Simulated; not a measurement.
Runs of the program on Si. It takes space group P6_3/mmc (No. 194, hexagonal). The conventional cell has a = 3.831 Å, b = 3.831 Å, c = 6.333 Å, α = 90.00°, β = 90.00°, γ = 120.00°. Si (site symmetry 3m) has 4 Si at 2.35 to 2.37 Å as nearest neighbours. This isn't the form of Si at room conditions, which is diamond.

| task | level | k mesh | smearing | screening (1/Å) | share of exact exchange | points for each segment of the path | mesh quality | gap on the mesh (eV) | largest force (eV/Å) |
| --- | --- | --- | --- | --- | --- | --- | --- | --- | --- |
| single point | HSE06 form with a typed share of exact exchange | 4 × 4 × 2 | fermi-dirac 0.05 eV | 0.15 | 0.25 | - | coarse | (a) | 0.08 |
| Born charges and dielectric tensor | LDA | 8 × 8 × 4 | fixed | - | - | - | not flagged | 0.31 | - |
| band structure | PBEsol | 8 × 8 × 4 | fermi-dirac 0.05 eV | - | - | 14 | not flagged | 0.30 | 0.01 |
| single point | HSE06 form with a typed share of exact exchange | 4 × 4 × 2 | fermi-dirac 0.05 eV | 0.6 | 0.25 | - | coarse | 0.57 | 0.08 |
| Born charges and dielectric tensor | PBEsol | 8 × 8 × 4 | fixed | - | - | - | not flagged | 0.30 | - |

Alike in all rows: potentials or basis built-in PAW; no spin polarisation; cell as given; cutoff (eV) 420.

**Question.** Fill in the values left out.

**Answer.** (a) 1.14.

Caveats: some runs use coarse meshes; the PAW data sets come from PBE, with cores solved anew for the run's functional, which leaves a small shift of forces and pressure; the gap is small at this level, which inflates the dielectric constant (some runs).

A k mesh can miss the band edges.

Not every run made on this cell is shown here.

Cost: 5 timed runs behind this (inputs of 4 atoms) took 4.7 to 51 s of wall time each (median 9.9 s), on 1 to 2 threads of various Arm Neoverse and Intel Xeon processors. Among them: PBEsol band structure, 4.7 s on one thread. Launch command of the longest: `dft run input.yaml --threads 1 --pin off --max-ram 3584MiB --backend cpu --events-out ev --progress --plain --runs-dir out`. The hosts were shared with other jobs. The program was a development build.
